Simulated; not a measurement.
**AgAu: the effect of functional**

Crystal: AgAu.

```
CELL_PARAMETERS angstrom
2.95461 0.00000 0.00000
-1.47730 2.55876 0.00000
0.00000 0.00000 4.72801
ATOMIC_POSITIONS crystal
Au 0.66667 0.33333 0.00000
Ag 0.00000 0.00000 0.50000
```

The cell comes from a database or a generator and needn't be the stable form of this composition.

The cell isn't the ideal one: volume scaled by 1.02.

Alike in all runs:

* Program: an electronic-structure code
* Task: single point
* Potentials or basis: built-in PAW
* k mesh: 10 × 10 × 6
* Occupations: fermi-dirac, width 0.05 eV
* Spin: no spin polarisation

| functional | cutoff | pressure (GPa) |
| --- | --- | --- |
| LDA | 420 eV (not typed: the program's choice for these potentials) | -11.3 |
| PBEsol | 420 eV (not typed: the program's choice for these potentials) | ? |
| r2SCAN | 500 eV (not typed: the program's choice for these potentials) | -2.6 |

Problem. What does the run with functional PBEsol give?

Solution. Pressure -7.0 GPa.

Caveats: the PAW data sets come from PBE, with cores solved anew for the run's functional, which leaves a small shift of forces and pressure.

Runs at the PBE level aren't shown here.

Wall-clock times with 2 atoms in the input: PBEsol single point, 3 s; LDA single point, 4.2 s; r2SCAN single point, 7.8 s. They ran on one thread of Intel Xeon at 2.3 GHz. Each time covers all that its run computed. The hosts were shared, so the times are rough. The program was a development build.
